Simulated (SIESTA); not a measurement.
Wanted: the native input for a SIESTA 5.4.2 run.

| Item | Value |
| --- | --- |
| Task | relaxation of cell and atoms |
| Functional | PBEsol |
| Potentials or basis | SPMS 1.0 NC or PseudoDojo by element (PBE files) |
| Basis | DZP (energy shift 0.01 Ry) |
| Grid cutoff | 1200 Ry |
| Energy shift | 0.01 Ry |
| k mesh | 8 × 8 × 8 |
| Occupations | fermi-dirac, width 0.05 eV |
| Spin | no spin polarisation |
| optimiser | Broyden |
| force tolerance | 0.01 eV/Å |
| stress tolerance (GPa) | 0.05 |

Crystal: GeAs.

```xyz
2
Lattice="-1.8666 1.8666 3.0290 1.8666 -1.8666 3.0290 1.8666 1.8666 -3.0290" Properties=species:S:1:pos:R:3 pbc="T T T"
As    0.0000    0.0000    2.5198
Ge    0.0000    0.0000    6.0463
```

Measurements of this composition are mostly on another form, of space group No. 12.

One way to write it, as run:

GeAs.fdf

```
SystemName                      GeAs
SystemLabel                     GeAs
NumberOfSpecies                 2
NumberOfAtoms                   2
%block ChemicalSpeciesLabel
  1  33 As
  2  32 Ge
%endblock ChemicalSpeciesLabel

LatticeConstant                 1.0 Ang
%block LatticeVectors
    -1.8665950000     1.8665950000     3.0290370000
     1.8665950000    -1.8665950000     3.0290370000
     1.8665950000     1.8665950000    -3.0290370000
%endblock LatticeVectors
AtomicCoordinatesFormat         Fractional
%block AtomicCoordinatesAndAtomicSpecies
     0.4159460000     0.4159460000     0.0000000000  1  As
     0.9980540000     0.9980540000     0.0000000000  2  Ge
%endblock AtomicCoordinatesAndAtomicSpecies

%block kgrid.MonkhorstPack
    8   0   0  0.0
    0   8   0  0.0
    0   0   8  0.0
%endblock kgrid.MonkhorstPack
XC.Functional                   GGA
XC.Authors                      PBEsol
PAO.BasisSize                   DZP
PAO.EnergyShift                 0.01 Ry
Mesh.Cutoff                     1200 Ry
OccupationFunction              FD
ElectronicTemperature           0.05 eV
MaxSCFIterations                120
SCF.MustConverge                false
SCF.Mixer.Method                Pulay
SCF.Mixer.Weight                0.25
SCF.Mixer.History               8
SCF.DM.Tolerance                5.0e-05
SCF.H.Tolerance                 1.0e-03 eV
WriteForces                     true
Charge.Mulliken                 end
MD.TypeOfRun                    Broyden
MD.Steps                        40
MD.MaxForceTol                  0.01 eV/Ang
MD.MaxDispl                     0.1 Ang
WriteCoorStep                   true
AtomCoorFormatOut               Fractional
MD.VariableCell                 true
MD.MaxStressTol                 0.05 GPa
```

Potentials or basis: SPMS 1.0 NC or PseudoDojo by element (PBE files), DZP (energy shift 0.01 Ry).

Launch:

```console
$ siesta < GeAs.fdf > GeAs.out 2>&1
```

Results of the run:

The relaxed volume is 21.05 Å³/atom and the relaxed cell is a = 3.996 Å, b = 3.996 Å, c = 3.996 Å, α = 123.96°, β = 123.96°, γ = 83.25°. The space group after relaxing (to 0.05 Å) is I4mm (No. 107), the energy gained by relaxing is 2.7 meV/atom and the ionic steps are 7. The pressure after relaxing is 0.0 GPa and the band gap on the k mesh is none (metal or under the smearing width).

Caveat: semicore shells carry a single zeta, which can move pressures by several GPa and volumes by a few percent; the potentials were made for another functional, which shifts forces and pressure; the basis of atomic orbitals isn't converged, which shifts pressures, moduli and gaps.

Run time: 3.5 min on 1 thread of Arm Neoverse V2, on a shared host, peak memory 0.38 GiB.
